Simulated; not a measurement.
A surface is cut from this relaxed crystal of PtSe2:

```
CELL_PARAMETERS angstrom
-1.88015 -3.25652 0.00000
-1.88015 3.25652 0.00000
0.00000 0.00000 -4.86324
ATOMIC_POSITIONS crystal
Pt 0.00000 0.00000 0.00000
Se 0.33333 0.66667 0.26078
Se 0.66667 0.33333 0.73922
```

Miller indices refer to the conventional cell of P-3m1 (No. 164), a = 3.760 Å, b = 3.760 Å, c = 4.863 Å, α = 90.00°, β = 90.00°, γ = 120.00°.

The (001) slab of 7 planes, 9.7 Å thick with 15 Å of vacuum as cut; outer planes Pt (top) and Pt (bottom).

These are results of an electronic-structure code, DFT PBEsol, scalar-relativistic, plane waves, PAW, not measurements. Plane waves to 420 eV, a k mesh through Γ of 9×9×1 on the computed 7-atom cell and Gaussian smearing (0.10 eV); no spin polarisation. The cell repeats along c with a dipole correction in the vacuum.

The slab isn't stoichiometric (Pt3Se4), so its surface energy depends on the chemical potentials; it is given with the excess atoms taken from the element's standard state, a limit at which the compound may itself be unstable, so the figure can be too low.

Results for the relaxed slab:

```
Surface energy with the excess atoms taken from the elements : 1.77 J/m²
Work function                                                : 4.83 eV
```

Relaxation lowers the energy by 0.632 J/m² a face; the largest move is 0.270 Å.

```csv
plane (bottom to top),atoms,"spacing to next, bulk (Å)",relaxed (Å),change (%)
1,Pt,1.268,0.913,-28.0
2,Se,2.327,2.602,+11.8
3,Se,1.268,1.260,-0.6
4,Pt,1.268,1.260,-0.6
5,Se,2.327,2.606,+12.0
6,Se,1.268,0.913,-28.0
7,Pt,,,
```

Spin-orbit coupling is left out, which matters for the bands of heavy elements.

Timing: 6 of the runs behind this needed 1.6 s to 3.7 min of wall time each (median 23 s), on 1 to 4 threads of Arm Neoverse V2 or Intel Xeon at 2.7 GHz (where recorded). Of these: PBEsol single point (2 runs, 3 to 7 atoms), 6.7 to 39 s each on one thread; PBEsol cell relaxation (3 atoms), 80 s on one thread; PBEsol relaxation (7 atoms), 3.7 min on one thread. This isn't a like-for-like benchmark. Some hosts were shared, and the program was a development build.
